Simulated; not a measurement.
Calculated with an electronic-structure code: K2AgSb, single run

Input:

```yaml
crystal:
  lattice:
    - [5.289609, 4.200274, 0.0]
    - [5.289609, -4.200274, 0.0]
    - [0.0, 0.0, -6.363744]
  atoms:
    - { symbol: K, position: [0.6822, 0.9744, 0.76] }
    - { symbol: K, position: [0.3178, 0.0256, 0.26] }
    - { symbol: K, position: [0.9744, 0.6822, 0.24] }
    - { symbol: K, position: [0.0256, 0.3178, 0.74] }
    - { symbol: Ag, position: [0.5023, 0.5023, 0.0] }
    - { symbol: Ag, position: [0.4977, 0.4977, 0.5] }
    - { symbol: Sb, position: [0.237, 0.763, 0.75] }
    - { symbol: Sb, position: [0.763, 0.237, 0.25] }
  symmetry: { tolerance: 0.0003 }
kpoints:
  mp_grid: { grid: [3, 3, 3], shift: [0, 0, 0] }
magnetization:
  spin_polarized: false
scf:
  occupations: { method: fermi_dirac }
  mixing: { preconditioner: ldos }
hamiltonian:
  pseudopotentials: { kind: paw }
  xc: lda
basis:
  ecutwfc: 420
output:
  forces: true
  stress: true
  eigenvalues: true
```

The command:

```bash
dft run input.yaml --threads 1 --pin off --max-ram 2560MiB --backend cpu --events-out ev --progress --plain --runs-dir out
```

Origin of the cell: a database entry, scaled a little.

The smearing width isn't typed, so it takes its default of 0.1 eV.

Output (shortened):

```
Pseudopotentials: kind: paw
Pseudopotential: K, paw, valence charge 9, recommended cutoff 420 eV (normal), K.paw
Pseudopotential: Ag, paw, valence charge 19, recommended cutoff 420 eV (normal), Ag.paw
Pseudopotential: Sb, paw, valence charge 15, recommended cutoff 420 eV (normal), Sb.paw
Functional definition: SPW92
  exchange = slater_x
  correlation = pw_c
Crystal: 8 atoms, lattice volume = 282.777 Å³
Basis set: ecut = 420 eV, 5515 PW (Γ)
Bands: 63, of which v1, the nominal top of the filled ones, is band 52 counted from 1 (51 counted from 0)
Symmetry: 4 space group operations
Space group: C2221 (ITA 20), of the structure as read, at distance tolerance 2.0e-3 Å
k-points: 8 of 27 (time reversal used)
[… 8 lines left out …]
Initial density: superposition of atomic densities (neutral atoms: chi_scale 0, normalization atom), corrected by the library's trained network
Functional: x = slater, c = lda
SCF iter   1: F=—  HF=-33575.903471 eV  Δρ=6.07e-3  dr2=6.43e-2  defer=1
SCF iter   2: F=—  HF=-33575.935872 eV  Δρ=7.86e-3  dr2=1.72e-1  defer=9
SCF iter   3: F=—  HF=-33575.895790 eV  Δρ=2.98e-3  dr2=3.76e-2  defer=9
SCF iter   4: F=—  HF=-33575.887548 eV  Δρ=5.91e-4  dr2=2.70e-3
SCF iter   5: F=—  HF=-33575.886762 eV  Δρ=1.02e-4  dr2=5.67e-5
SCF iter   6: F=—  HF=-33575.886648 eV  Δρ=1.89e-5  dr2=1.19e-6
SCF iter   7: F=—  HF=-33575.886648 eV  Δρ=6.09e-6  dr2=2.67e-7
SCF iter   8: F=-33575.886648 eV  HF=-33575.886648 eV  Δρ=1.40e-6  dr2=3.19e-9
SCF 1 converged in 8 iterations: F = -33575.886648 eV  dr2 = 3.19e-9
SCF converged after 8 iterations
Free energy (F): -33575.886648 eV
Harris-Foulkes:  -33575.886648 eV  (|F-HF|=3.06e-10)
Internal energy: -33575.885002 eV  (E = F + TS)
E sigma→0 (E₀):  -33575.885825 eV
Entropy (-TS):   -0.001646 eV (-0.206 meV/atom)
Fermi energy:    5.875609 eV
--- Per-component energies (eV) ---
  E_band       = -1712.750071
  E_kinetic    = 2484.329173
  E_local      = -14640.720446  (includes V_loc(G=0)·N_el)
  E_nonlocal   = 969.562784
  E_hartree    = 6366.867677
  E_xc         = -1171.298535
  E_vxc        = -1313.276229  (∫ρ·V_xc dr)
  E_paw        = -19368.337229  (= ΣΔE_a)
  E_vpaw       = -1946.381864  (= ΣTr[D̂ρ^β])
  E_aug_tail   = 0.000503  (compensation charges beyond the density's cutoff)
  E_ewald      = -8219.886191
  E_core_change = 3.597262  (= ΣΔE_core)
  E_smearing   = -0.001646  (= −TS)
  Σ components = -33575.886648   (vs F -33575.886648, Δ=0.00e0)
--- Forces (eV/Å), atoms counted from 1 ---
  atom   1  K     -0.011431    -0.052652     0.054140
  atom   2  K      0.011431     0.052652     0.054140
  atom   3  K     -0.011431     0.052652    -0.054140
  atom   4  K      0.011431    -0.052652    -0.054140
  atom   5  Ag    -0.023785    -0.000000     0.000000
  atom   6  Ag     0.023785     0.000000    -0.000000
  atom   7  Sb     0.000000     0.474262     0.000000
  atom   8  Sb     0.000000    -0.474262    -0.000000
  max |Σ_I F_I| component: 5.55e-17 eV/Å
--- Stress (GPa, compression-positive) ---
       -1.939204      -0.000000       0.000000
       -0.000000      -3.205299      -0.000000
        0.000000      -0.000000      -2.759066
  P = ⅓ Tr σ = -2.6345 GPa (-26.345 kbar)
```

Caveats: no spin-orbit coupling, though heavy elements are present.

It ran for 5.9 s on 1 thread of AMD EPYC 9R45 96-Core Processor (Zen 5), on a shared host, peak memory 0.5 GiB, from the program's own first density.
